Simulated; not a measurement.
**Calculated ¹⁷O NMR of the central transition for Pb3SO6**

Cell: a Materials Project structure (computed, not necessarily an observed phase).

```
CELL_PARAMETERS angstrom
5.80573 0.00000 0.00000
-0.25618 7.22583 0.00000
-0.14311 -1.78415 7.90719
ATOMIC_POSITIONS crystal
Pb 0.74262 0.60575 0.41490
Pb 0.25167 0.91984 0.62481
Pb 0.23326 0.77485 0.15389
Pb 0.76674 0.22515 0.84611
Pb 0.25738 0.39425 0.58510
Pb 0.74833 0.08016 0.37519
S 0.26695 0.29822 0.14188
S 0.73305 0.70178 0.85812
O 0.08406 0.44089 0.17358
O 0.50705 0.59857 0.84413
O 0.99382 0.82737 0.37782
O 0.91594 0.55911 0.82642
O 0.25309 0.18350 0.27508
O 0.49295 0.40143 0.15587
O 0.49372 0.81870 0.37999
O 0.23282 0.17153 0.97491
O 0.00618 0.17263 0.62218
O 0.76718 0.82847 0.02509
O 0.74691 0.81650 0.72492
O 0.50628 0.18130 0.62001
```

Atom numbers follow the list; atoms alike are taken as one site, whose name carries the number of the first.

Level of theory: DFT, r2SCAN, plane waves and PAW, scalar-relativistic, 500 eV cutoff, Γ-centred 4×3×3 k-points, Fermi–Dirac smearing 0.02 eV.

¹⁷O has I = 5/2 and Q = -25.58 mb (Pyykkö 2018); at 18.8 T its Larmor frequency is ν₀ = 108.6 MHz. Only the quadrupole interaction is simulated: positions count from each site's isotropic chemical shift, and J coupling is left out, as are shift anisotropy and dipolar coupling, which fast spinning averages.

**Question.** Give C_Q, η, the quadrupolar product P_Q = |C_Q|(1 + η²/3)^½, the second-order isotropic shift and the breadth of the pattern (fast magic-angle spinning) for each O site.

**Answer.** 

```json
{"site": "O9", "first shell": "1 S at 1.49 Å; also 3 Pb at 2.58–3.27 Å", "C_Q (MHz)": "-8.13", "η": "0.15", "P_Q (MHz)": "8.16", "δ_QIS (ppm)": "-33.9", "breadth (kHz)": "8.24"}
{"site": "O10", "first shell": "1 S at 1.48 Å; also 3 Pb at 2.66–3.14 Å", "C_Q (MHz)": "-8.17", "η": "0.06", "P_Q (MHz)": "8.17", "δ_QIS (ppm)": "-34.0", "breadth (kHz)": "8.06"}
{"site": "O11", "first shell": "4 Pb at 2.20–2.44 Å", "C_Q (MHz)": "-1.59", "η": "0.15", "P_Q (MHz)": "1.60", "δ_QIS (ppm)": "-1.30", "breadth (kHz)": "0.316"}
{"site": "O13", "first shell": "1 S at 1.50 Å; also 4 Pb at 2.64–3.16 Å", "C_Q (MHz)": "-8.05", "η": "0.18", "P_Q (MHz)": "8.09", "δ_QIS (ppm)": "-33.3", "breadth (kHz)": "8.14"}
{"site": "O15", "first shell": "4 Pb at 2.21–2.45 Å", "C_Q (MHz)": "-1.59", "η": "0.41", "P_Q (MHz)": "1.63", "δ_QIS (ppm)": "-1.36", "breadth (kHz)": "0.341"}
{"site": "O16", "first shell": "1 S at 1.46 Å; also 3 Pb at 2.95–3.33 Å", "C_Q (MHz)": "-7.98", "η": "0.08", "P_Q (MHz)": "7.98", "δ_QIS (ppm)": "-32.5", "breadth (kHz)": "7.73"}
```

δ_QIS = −(ν_Q²/30ν₀²)[I(I+1) − 3/4](1 + η²/3) × 10⁶ ppm with ν_Q = 3|C_Q|/[2I(2I−1)]; it falls as 1/B₀² in ppm, and the breadth as 1/B₀ in kHz.

At O9, O10, O13 and O16 V_zz points along its bond to S (within 4°) in each case. At O15 V_zz points along its shortest bond, to Pb (within 10°).

Without spin–orbit coupling the gradients at and beside Pb can be off by some per cent, at some sites by more.

The run behind this (20 atoms in its input) took 2.4 min (wall time) on one thread of Arm Neoverse V2. The command was `dft run input.yaml --threads 1 --pin off --max-ram 2560MiB --backend cpu --events-out ev --progress --plain --runs-dir out`. The host was shared, and the program was a development build.
